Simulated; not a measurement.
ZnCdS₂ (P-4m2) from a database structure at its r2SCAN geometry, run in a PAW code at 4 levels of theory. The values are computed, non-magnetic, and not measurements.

The PBE+SOC input:
```yaml
crystal:
  lattice:
    - [3.9570878724, 0.0, 0.0]
    - [0.0, 3.9570878724, 0.0]
    - [0.0, 0.0, 5.7008858452]
  atoms:
    - { symbol: Zn, position: [0.0, 0.0, 0.5] }
    - { symbol: Cd, position: [0.5, 0.5, 0.0] }
    - { symbol: S, position: [0.5, 0.0, 0.2759632939] }
    - { symbol: S, position: [0.0, 0.5, 0.7240367061] }
kpoints:
  mp_grid: { grid: [6, 6, 4] }
  band_path:
    path:
      - [0.0, 0.0, 0.0]
      - [0.0, 0.5, 0.0]
      - [0.5, 0.5, 0.0]
      - [0.0, 0.0, 0.5]
      - [0.0, 0.5, 0.5]
      - [0.5, 0.5, 0.5]
    npoints: 1
hamiltonian:
  xc: pbe
scf:
  occupations: { method: fixed }
  n_extra_bands: 10
magnetization:
  noncollinear: true
  spin_orbit: true
output:
  forces: true
  stress: true
  eigenvalues: true
  write_density: true
  write_potential: true
  elf: true
  volumetric_format: npy
```

Main results, then, where recorded, the levels near the gap in eV from the Fermi energy (columns number the bands from 0), one row a point of the path (Γ, X, M, Z, R, A):
```
Crystal: 4 atoms, lattice volume = 89.268 Å³
Symmetry: 8 space group operations + 8 with time reversal
Magnetic group: BNS 115.284 (UNI 944)
```
```
Basis set: ecut = 420 eV, 1763 PW (Γ)
Bands: 54, of which v1, the nominal top of the filled ones, is band 44 counted from 1 (43 counted from 0)
k-points: 30 of 144 (time reversal used)
Free energy (F): -13383.248539 eV
Fermi energy:    6.441335 eV
--- Forces (eV/Å), atoms counted from 1 ---
  atom   1  Zn      0.00000      0.00000      0.00000
  atom   2  Cd      0.00000      0.00000      0.00000
  atom   3  S       0.00000      0.00000    -0.03880
  atom   4  S       0.00000      0.00000      0.03880
--- Stress (GPa, compression-positive) ---
        1.738004       0.000000       0.000000
        0.000000       1.738004       0.000000
        0.000000       0.000000       1.689742
  P = ⅓ Tr σ = 1.7219 GPa (17.219 kbar)
```
```tsv
band_34	band_35	band_36	band_37	band_38	band_39	band_40	band_41	band_42	band_43	band_44	band_45	band_46	band_47	band_48	band_49
-2.097	-2.097	-2.089	-2.089	-0.191	-0.191	-0.030	-0.030	0.000	0.000	1.426	1.426	3.579	3.579	4.166	4.166
-3.517	-3.517	-2.536	-2.536	-2.102	-2.102	-1.102	-1.102	-0.639	-0.639	4.212	4.212	4.592	4.592	5.910	5.910
-3.842	-3.842	-2.200	-2.200	-2.070	-2.070	-2.050	-2.050	-1.947	-1.947	3.392	3.392	3.443	3.443	3.831	3.831
-2.542	-2.542	-1.447	-1.447	-1.440	-1.440	-0.867	-0.867	-0.861	-0.861	3.812	3.812	3.888	3.888	4.650	4.650
-4.667	-4.667	-1.100	-1.100	-0.918	-0.918	-0.820	-0.820	-0.588	-0.588	2.952	2.952	3.070	3.070	6.368	6.368
-3.659	-3.659	-2.578	-2.578	-2.519	-2.519	-2.469	-2.469	-2.384	-2.384	5.377	5.377	5.471	5.471	5.491	5.491
```

PBE+SOC gives a direct gap of 1.43 eV at Γ.

Q: Another run on the same cell gave
```
Basis set: ecut = 420 eV, 1763 PW (Γ)
Bands: 27, of which v1, the nominal top of the filled ones, is band 22 counted from 1 (21 counted from 0)
k-points: 18 of 64 (time reversal used)
hybrid outer 1: dexx = +1.902e-2 eV, tail = 8.12e-5 eV
hybrid outer 2: dexx = +1.511e-6 eV, tail = 4.59e-8 eV, Δε = 6.19e-3 eV, ΔF = 4.56e-3 eV/Å
Free energy (F): -13385.508587 eV
Fermi energy:    5.744533 eV
--- Forces (eV/Å), atoms counted from 1 ---
  atom   1  Zn      0.00000      0.00000      0.00000
  atom   2  Cd      0.00000      0.00000      0.00000
  atom   3  S       0.00000      0.00000    -0.11730
  atom   4  S       0.00000      0.00000      0.11730
--- Stress (GPa, compression-positive) ---
        0.951858       0.000000       0.000000
        0.000000       0.951858       0.000000
        0.000000       0.000000       0.612370
  P = ⅓ Tr σ = 0.8387 GPa (8.387 kbar)
```
```tsv
band_17	band_18	band_19	band_20	band_21	band_22	band_23	band_24
-2.213	-2.213	-0.173	0.000	0.000	2.550	4.546	5.360
-3.749	-2.651	-2.230	-1.170	-0.652	5.503	5.908	7.038
-4.163	-2.331	-2.158	-2.158	-2.039	4.368	4.368	5.001
-2.641	-1.527	-1.527	-0.895	-0.895	4.997	5.043	5.811
-4.949	-1.165	-0.931	-0.865	-0.599	4.130	4.249	7.595
-3.819	-2.807	-2.587	-2.587	-2.563	6.530	6.530	6.782
```
Which level of theory and mesh gave it?

A: It is HSE06, judged by the exchange loop and the size of the gap (a near hybrid could fit too), on 4×4×4; the blocks that differ from the first input, but for the band path:
```yaml
kpoints:
  mp_grid: { grid: [4, 4, 4] }
hamiltonian:
  xc: hse06
scf:
  occupations: { method: fixed }
  n_extra_bands: 5
```
(magnetization left out)
With HSE06 the gap is 2.55 eV and direct, at Γ. With the atoms held, the mean pressure is +0.8 GPa (compression positive). (The program warns that its thresholds are loose for a hybrid's stress.)

Q: In the first input these blocks are replaced (the band path and keys that only write files left aside):
```yaml
crystal:
  host: atoms
kpoints:
  mp_grid: { grid: [4, 4, 4] }
hamiltonian:
  xc:
    exchange: pbe
    correlation: pbe
    exx: { coeff: inverse_dielectric }
scf:
  occupations: { method: fixed }
  n_extra_bands: 5
```
(magnetization left out)
What comes out?

A:
```
ε∞ on k-mesh 4×4×2 of a primitive cell: xx 6.0667, yy 6.0667, zz 6.1464; 3/Tr ε∞, of that cell with its empty space = 0.1641155030498648
Basis set: ecut = 420 eV, 1763 PW (Γ)
Bands: 27, of which v1, the nominal top of the filled ones, is band 22 counted from 1 (21 counted from 0)
k-points: 18 of 64 (time reversal used)
hybrid outer 1: dexx = +7.843e-3 eV, tail = 1.45e-5 eV
hybrid outer 2: dexx = +2.511e-7 eV, tail = 7.32e-9 eV, Δε = 2.00e-3 eV, ΔF = 2.72e-3 eV/Å
Free energy (F): -13383.607375 eV
Fermi energy:    5.743035 eV
--- Forces (eV/Å), atoms counted from 1 ---
  atom   1  Zn      0.00000      0.00000      0.00000
  atom   2  Cd      0.00000      0.00000      0.00000
  atom   3  S       0.00000      0.00000    -0.08764
  atom   4  S       0.00000      0.00000      0.08764
--- Stress (GPa, compression-positive) ---
        1.126558       0.000000       0.000000
        0.000000       1.126558       0.000000
        0.000000       0.000000       0.824467
  P = ⅓ Tr σ = 1.0259 GPa (10.259 kbar)
```
```tsv
band_17	band_18	band_19	band_20	band_21	band_22	band_23	band_24
-2.189	-2.189	-0.165	0.000	0.000	2.589	4.668	5.421
-3.713	-2.637	-2.212	-1.153	-0.653	5.529	5.936	7.127
-4.098	-2.304	-2.138	-2.138	-2.019	4.492	4.492	5.067
-2.634	-1.510	-1.510	-0.893	-0.893	5.081	5.087	5.889
-4.898	-1.149	-0.927	-0.851	-0.600	4.177	4.301	7.656
-3.801	-2.756	-2.581	-2.581	-2.528	6.640	6.640	6.789
```
The DDH-PBE0 gap is direct at Γ: 2.59 eV. With the atoms held, the mean pressure is +1.0 GPa (compression positive). (The program warns that its thresholds are loose for a hybrid's stress.)

PBE0. Against the first input these blocks differ (the band path and keys that only write files left aside):
```yaml
kpoints:
  mp_grid: { grid: [4, 4, 4] }
hamiltonian:
  xc: pbe0
scf:
  occupations: { method: fixed }
  n_extra_bands: 5
```
(magnetization left out)

```
Basis set: ecut = 420 eV, 1763 PW (Γ)
Bands: 27, of which v1, the nominal top of the filled ones, is band 22 counted from 1 (21 counted from 0)
k-points: 18 of 64 (time reversal used)
hybrid outer 1: dexx = +2.659e-2 eV, tail = 8.54e-5 eV
hybrid outer 2: dexx = +1.701e-6 eV, tail = 6.03e-8 eV, Δε = 6.10e-3 eV, ΔF = 3.52e-3 eV/Å
Free energy (F): -13385.315367 eV
Fermi energy:    5.373752 eV
--- Forces (eV/Å), atoms counted from 1 ---
  atom   1  Zn      0.00000      0.00000      0.00000
  atom   2  Cd      0.00000      0.00000      0.00000
  atom   3  S       0.00000      0.00000    -0.11503
  atom   4  S       0.00000      0.00000      0.11503
--- Stress (GPa, compression-positive) ---
        0.757135       0.000000       0.000000
        0.000000       0.757135       0.000000
        0.000000       0.000000       0.425637
  P = ⅓ Tr σ = 0.6466 GPa (6.466 kbar)
```
```tsv
band_17	band_18	band_19	band_20	band_21	band_22	band_23	band_24
-2.243	-2.243	-0.164	0.000	0.000	3.215	5.241	6.080
-3.806	-2.691	-2.269	-1.185	-0.667	6.222	6.646	7.756
-4.218	-2.362	-2.184	-2.184	-2.064	5.058	5.058	5.722
-2.681	-1.549	-1.549	-0.914	-0.914	5.706	5.754	6.516
-5.016	-1.179	-0.940	-0.873	-0.612	4.825	4.956	8.324
-3.872	-2.851	-2.628	-2.628	-2.604	7.245	7.245	7.534
```

With PBE0 the gap is 3.21 eV and direct, at Γ. With the atoms held, the mean pressure is +0.6 GPa (compression positive). The stress of a hybrid is loosely converged here.

Small level splittings and stresses of the hybrids carry the error of their coarser meshes.

Totals of different functionals, or with and without spin-orbit coupling, can't be compared.

Only the levels marked +SOC include spin-orbit coupling.

The meshes of the hybrids are coarse, so their gaps aren't converged to the digits shown.

Cost: 8 timed runs behind this (inputs of 4 atoms) took 16 s to 3.4 min of wall time each (median 85 s), on 2 threads of Arm Neoverse N1. Of these: PBE band structure, 16 s; PBE relaxation, 23 s; r2SCAN relaxation, 70 s; HSE06 single point, 2.6 min; PBE0 single point, 2.6 min. Launch command: `dft run input.yaml --threads 2 --pin off --max-ram 2211MiB --backend cpu --events-out ev --progress --plain --runs-dir out`. Each time covers all that its run computed. The machines were shared, and the program was a development build.
